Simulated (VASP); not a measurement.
# TaAgO3 in VASP: one cell, several levels of theory, part 2 of 2

VASP 6.6.1, plane waves, PAW. The steps go on from the part before.

### Step 3. Single point with r2SCAN

INCAR reads:

```
ENCUT = 520.000000
SIGMA = 0.010000
EDIFF = 1.00e-07
ALGO = Normal
METAGGA = R2SCAN
PREC = Accurate
IBRION = -1
ISIF = 2
ISMEAR = 0
NBANDS = 28
NELM = 120
NSW = 0
LASPH = .TRUE.
LCHARG = .FALSE.
LWAVE = .FALSE.
LREAL = .FALSE.
```

KPOINTS reads:

```
KPOINTS created by Atomic Simulation Environment
0
Gamma
6 6 6
0 0 0
```

KPOINTS_OPT reads:

```
special points
4
Reciprocal
0.0000000000 0.0000000000 0.0000000000 1
0.0000000000 0.5000000000 0.0000000000 1
0.5000000000 0.5000000000 0.0000000000 1
0.5000000000 0.5000000000 0.5000000000 1
```

POSCAR reads:

```
Ta Ag O
 1.0000000000000000
     3.9576878905999999    0.0000000000000000    0.0000000000000000
     0.0000000000000000    3.9576878905999999    0.0000000000000000
     0.0000000000000000    0.0000000000000000    3.7950269183000001
 Ta  Ag  O
   1   1   3
Cartesian
  0.0000000000000000  0.0000000000000000  0.0000000000000000
  1.9788439452999997  1.9788439452999997  1.8975134591499998
  0.0000000000000000  0.0000000000000000  1.8975134591499998
  0.0000000000000000  1.9788439452999997  0.0000000000000000
  1.9788439452999997  0.0000000000000000  0.0000000000000000
```

Launch:

```sh
$ mpirun -np 1 vasp_std
```

Printed to the terminal (iteration lines stand in OSZICAR):

```text
POSCAR found type information on POSCAR TaAgO
 POSCAR found :  3 types and       5 ions
 -----------------------------------------------------------------------------
|                                                                             |
|                                                                             |
|     You enforced a specific xc type in the INCAR file but a different       |
|     I HOPE YOU KNOW WHAT YOU ARE DOING!                                     |
|                                                                             |
 -----------------------------------------------------------------------------

 LDA part: xc-table for (None), standard interpolation
 POSCAR, INCAR and KPOINTS ok, starting setup
 FFT: planning ... GRIDC
 FFT: planning ... GRID_SOFT
 FFT: planning ... GRID
 WAVECAR not read
 entering main loop
 Start KPOINTS_OPT (optional k-point list driver)
k-point batch [1-4\4]
```

OSZICAR:

```text
N       E                     dE             d eps       ncg     rms          rms(c)
DAV:   1     0.270542194682E+03    0.27054E+03   -0.22507E+04  2240   0.148E+03
DAV:   2    -0.977637336876E+02   -0.36831E+03   -0.35531E+03  2576   0.400E+02
DAV:   3    -0.118568908238E+03   -0.20805E+02   -0.20637E+02  2680   0.972E+01
DAV:   4    -0.118768877750E+03   -0.19997E+00   -0.19983E+00  2528   0.101E+01
DAV:   5    -0.118770983379E+03   -0.21056E-02   -0.21054E-02  2688   0.976E-01    0.396E+01
DAV:   6    -0.985025792843E+02    0.20268E+02   -0.26673E+01  2392   0.441E+01    0.153E+01
DAV:   7    -0.987014726442E+02   -0.19889E+00   -0.18977E+00  2488   0.117E+01    0.929E+00
DAV:   8    -0.987282086899E+02   -0.26736E-01   -0.24158E-01  2540   0.473E+00    0.180E+00
DAV:   9    -0.987190550046E+02    0.91537E-02   -0.61283E-02  2528   0.254E+00    0.308E-01
DAV:  10    -0.987200868280E+02   -0.10318E-02   -0.79648E-03  2540   0.665E-01    0.210E-01
DAV:  11    -0.987203047332E+02   -0.21791E-03   -0.64979E-04  2624   0.269E-01    0.751E-02
DAV:  12    -0.987202702259E+02    0.34507E-04   -0.19369E-04  2584   0.106E-01    0.278E-02
DAV:  13    -0.987202657163E+02    0.45096E-05   -0.26771E-05  2644   0.510E-02    0.440E-03
DAV:  14    -0.987202655670E+02    0.14934E-06   -0.33378E-06  2508   0.120E-02    0.153E-03
DAV:  15    -0.987202654829E+02    0.84081E-07   -0.27053E-07  2280   0.362E-03
   1 F= -.98720265E+02 E0= -.98720265E+02  d E =-.130006E-33
       N       E                     dE             ncg
DAV:   1     0.282887848052E+04   -0.37065E+04      224
DAV:   2     0.145232453839E+04   -0.13766E+04      268
DAV:   3     0.138183845905E+04   -0.70486E+02      252
DAV:   4     0.138106693563E+04   -0.77152E+00      268
DAV:   5     0.138105877118E+04   -0.81645E-02      240
DAV:   6     0.138105861491E+04   -0.15627E-03      268
DAV:   7     0.138105861056E+04   -0.43501E-05      256
DAV:   8     0.138105861043E+04   -0.12965E-06      240
DAV:   9     0.138105861043E+04   -0.34497E-08      148
```

From OUTCAR:

```text
k-points           NKPTS =     40   k-points in BZ     NKDIM =     40   number of bands    NBANDS=     28

   NELECT =      40.0000    total number of electrons

   dimension x,y,z NGX =    30 NGY =   30 NGZ =   28
   dimension x,y,z NGXF=    60 NGYF=   60 NGZF=   56

  energy-cutoff  :      520.00
  volume of cell :       59.44
      direct lattice vectors                 reciprocal lattice vectors
     3.957687891  0.000000000  0.000000000     0.252672780  0.000000000  0.000000000
     0.000000000  3.957687891  0.000000000     0.000000000  0.252672780  0.000000000
     0.000000000  0.000000000  3.795026918     0.000000000  0.000000000  0.263502742

 k-points in reciprocal lattice and weights: KPOINTS created by Atomic Simulation Env
   0.00000000  0.00000000  0.00000000       0.005
   0.16666667  0.00000000  0.00000000       0.019
   0.33333333  0.00000000  0.00000000       0.019
   0.50000000  0.00000000  0.00000000       0.009
   0.16666667  0.16666667  0.00000000       0.019
   0.33333333  0.16666667  0.00000000       0.037
   0.50000000  0.16666667  0.00000000       0.019
   0.33333333  0.33333333  0.00000000       0.019
[... 32 more k-points ...]

 E-fermi :   3.9026

 k-point     1 :       0.0000    0.0000    0.0000
  band No.  band energies     occupation
      1     -31.7472      2.00000
      2     -31.6525      2.00000
      3     -31.6525      2.00000
      4     -15.7481      2.00000
      5     -14.9193      2.00000
      6     -14.6356      2.00000
      7       0.2826      2.00000
      8       0.2826      2.00000
      9       0.6598      2.00000
     10       2.0080      2.00000
     11       2.0400      2.00000
     12       2.0400      2.00000
     13       2.0904      2.00000
     14       2.1086      2.00000
     15       2.1848      2.00000
     16       2.1848      2.00000
     17       2.2537      2.00000
     18       2.5225      2.00000
     19       2.5225      2.00000
     20       2.5932      2.00000
     21       6.1409      0.00000
     22       6.4496      0.00000
     23       6.4496      0.00000
     24       6.4530      0.00000
     25      10.8014      0.00000
     26      11.5351      0.00000
     27      14.8533      0.00000
     28      17.0303      0.00000

 k-point     2 :       0.1667    0.0000    0.0000
  band No.  band energies     occupation
      1     -31.7463      2.00000
      2     -31.6816      2.00000
      3     -31.6515      2.00000
      4     -15.6820      2.00000
      5     -14.8457      2.00000
      6     -14.4816      2.00000
      7      -0.2233      2.00000
      8       0.2128      2.00000
      9       0.5675      2.00000
     10       1.2986      2.00000
     11       1.3585      2.00000
     12       1.4912      2.00000
     13       1.5057      2.00000
     14       2.1409      2.00000
     15       2.2110      2.00000
     16       2.3769      2.00000
     17       2.4052      2.00000
     18       2.7039      2.00000
     19       2.7624      2.00000
     20       2.9255      2.00000
     21       6.4100      0.00000
     22       6.7989      0.00000
     23       7.1288      0.00000
     24       7.1337      0.00000
     25      11.2024      0.00000
     26      12.2742      0.00000
     27      14.8323      0.00000
     28      14.9364      0.00000

 k-point     3 :       0.3333    0.0000    0.0000
  band No.  band energies     occupation
      1     -31.7444      2.00000
      2     -31.7390      2.00000
      3     -31.6496      2.00000
      4     -15.5938      2.00000
      5     -14.7847      2.00000
      6     -13.9847      2.00000
      7      -1.5887      2.00000
      8       0.1124      2.00000
      9       0.4233      2.00000
     10       0.4340      2.00000
     11       0.6959      2.00000
     12       0.7737      2.00000
     13       0.8403      2.00000
     14       2.2206      2.00000
     15       2.2289      2.00000
     16       2.2649      2.00000
     17       2.2878      2.00000
     18       3.1991      2.00000
     19       3.2795      2.00000
     20       3.4844      2.00000
     21       6.3294      0.00000
     22       8.2179      0.00000
     23       8.3719      0.00000
     24       8.3835      0.00000
     25      11.2304      0.00000
     26      12.5210      0.00000
     27      14.0625      0.00000
     28      14.8775      0.00000

 k-point     4 :       0.5000    0.0000    0.0000
  band No.  band energies     occupation
      1     -31.7672      2.00000
      2     -31.7434      2.00000
      3     -31.6486      2.00000
      4     -15.5627      2.00000
      5     -14.7679      2.00000
      6     -13.6711      2.00000
      7      -2.3627      2.00000
      8       0.1101      2.00000
      9       0.1337      2.00000
     10       0.3896      2.00000
     11       0.4191      2.00000
     12       0.5221      2.00000
     13       0.5772      2.00000
     14       2.1737      2.00000
     15       2.1771      2.00000
     16       2.2927      2.00000
     17       2.3636      2.00000
     18       3.3965      2.00000
     19       3.4664      2.00000
     20       3.7090      2.00000
     21       6.2884      0.00000
     22       8.9821      0.00000
     23       8.9963      0.00000
     24       9.4726      0.00000
     25      10.7420      0.00000
     26      11.5804      0.00000
     27      14.5261      0.00000
     28      14.9212      0.00000

 k-point     5 :       0.1667    0.1667    0.0000
  band No.  band energies     occupation
      1     -31.7453      2.00000
      2     -31.6808      2.00000
      3     -31.6803      2.00000
      4     -15.6219      2.00000
      5     -14.6880      2.00000
      6     -14.4059      2.00000
      7      -0.4415      2.00000
      8      -0.1118      2.00000
      9       0.4690      2.00000
     10       0.5125      2.00000
     11       1.1186      2.00000
     12       1.2978      2.00000
     13       1.5569      2.00000
     14       1.8651      2.00000
     15       2.1756      2.00000
     16       2.2693      2.00000
     17       2.4972      2.00000
     18       2.7344      2.00000
     19       2.9497      2.00000
     20       3.0322      2.00000
     21       7.0463      0.00000
     22       7.0782      0.00000
     23       7.1442      0.00000
     24       7.9184      0.00000
     25      12.1892      0.00000
     26      12.4767      0.00000
     27      14.8450      0.00000
     28      15.0086      0.00000

[... the tables of k-points 6 to 40 left out ...]

  Total        2.1948987      2.1948987      9.4360855      0.0000000      0.0000000     -0.0000000
  in kB       59.1598586     59.1598586    254.3340491      0.0000000      0.0000000     -0.0000000
  external PRESSURE =     124.2179221 kB  Pullay stress =       0.0000000 kB

 POSITION                                       TOTAL-FORCE (eV/Angst)
 -----------------------------------------------------------------------------------
      0.00000      0.00000      0.00000         0.000000      0.000000      0.000000
      1.97884      1.97884      1.89751         0.000000      0.000000      0.000000
      0.00000      0.00000      1.89751         0.000000      0.000000      0.000000
      0.00000      1.97884      0.00000         0.000000      0.000000      0.000000
      1.97884      0.00000      0.00000         0.000000      0.000000      0.000000
 -----------------------------------------------------------------------------------
    total drift:                                0.000000     -0.000000      0.000000

  FREE ENERGIE OF THE ION-ELECTRON SYSTEM (eV)
  ---------------------------------------------------
  free  energy   TOTEN  =       -98.7202654829 eV

  energy  without entropy=      -98.7202654829  energy(sigma->0) =      -98.72026548
```

Hardware: 1 MPI rank of Intel Xeon Platinum 8488C, shared host.

The levels at the points of KPOINTS_OPT are read from vasprun.xml.

Near the gap, in eV above the top of the last filled band v; c is the band after it:

| point | v−1 | v | c | c+1 |
| --- | --- | --- | --- | --- |
| Γ | -1.30 | -1.23 | 2.32 | 2.63 |
| X | -0.35 | -0.11 | 2.47 | 5.16 |
| M | -0.49 | 0.00 | 5.23 | 5.23 |
| R | -0.54 | -0.52 | 4.12 | 6.70 |

Gap with r2SCAN: 2.32 eV, valence top at M, conduction bottom at Γ. Least direct gap: 2.50 eV. The pressure is 12.42 GPa; the forces vanish within 0.01 eV/Å.

### Step 4. What came out

What follows sums up all 2 parts.

| level | gap (eV) | pressure (GPa) | unnamed code: gap (eV) | unnamed code: pressure (GPa) |
| --- | --- | --- | --- | --- |
| PBE | 1.74 | 17.75 | 1.75 | 17.07 |
| r2SCAN | 2.32 | 12.42 | 2.37 | 11.21 |

**Reading.** The gap spans 1.74 eV (PBE) to 2.32 eV (r2SCAN). Spin-orbit coupling is left out, though the cell holds Ta (Z = 73); in an element this heavy it can shift bands and gaps by tenths of an eV. The pressure is highest with PBE (17.8 GPa) and lowest with r2SCAN (12.4 GPa), which orders the cells that they would relax to. The two programs agree on the gap within 0.06 eV, far less than the spread between functionals. Datasets and cutoffs are each program's own. VASP's cell holds 40 valence electrons and the unnamed code's 50.

Wall times with 5 atoms in the input: PBE single point, 49 s; r2SCAN single point, 2.6 min. They ran on one MPI rank of Intel Xeon Platinum 8488C. Each time covers all that its run computed. The machines were shared, so the times are rough.
